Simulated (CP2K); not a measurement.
Crystal: InAs.

```
In As
1.0
     4.31140    0.00000    0.00000
    -2.15570    3.73378    0.00000
     0.00000    0.00000    7.08879
In As
2 2
Direct
  0.33333 0.66667 0.00059
  0.66667 0.33333 0.50059
  0.33333 0.66667 0.37491
  0.66667 0.33333 0.87491
```

Measurements of this composition are mostly on another form, of space group No. 216.

Base run:

- Program: CP2K 2026.2
- Functional: PBE
- Potentials or basis: POTENTIAL_UZH In GTH-PBE-q13, As GTH-PBE-q5; TZVP-MOLOPT-PBE-GTH basis
- Density cutoff: 6123 eV
- k mesh: 7 × 7 × 4
- Occupations: fermi-dirac, width 0.01 eV
- Spin: no spin polarisation

Its results: band gap on the k mesh none (metal or under the smearing width); pressure 2.4 GPa; largest force 0.015 eV/Å.

The run is repeated on the same cell with these changes: functional from PBE to PBEsol; occupations from fermi-dirac, width 0.01 eV to fermi-dirac, width 0.05 eV. What comes out?

Band gap on the k mesh none (metal or under the smearing width); pressure 0.5 GPa; largest force 0.011 eV/Å.

Caveats: spin-orbit coupling is left out, which moves the levels of the heavy elements; the basis of atomic orbitals isn't converged, which shifts pressures, moduli and gaps; the potentials were made for another functional, which shifts forces and pressure (some runs).

Wall times with 4 atoms in the input: PBEsol band structure, 28 s; PBE band structure, 30 s. They ran on 2 threads of AMD EPYC 9R45 (Zen 5). Launch command: `OMP_NUM_THREADS=2 cp2k.psmp -i inas_bands.inp -o inas_bands.out`. The times give a sense of scale, and aren't a controlled comparison. The hosts were shared, so the times are rough.
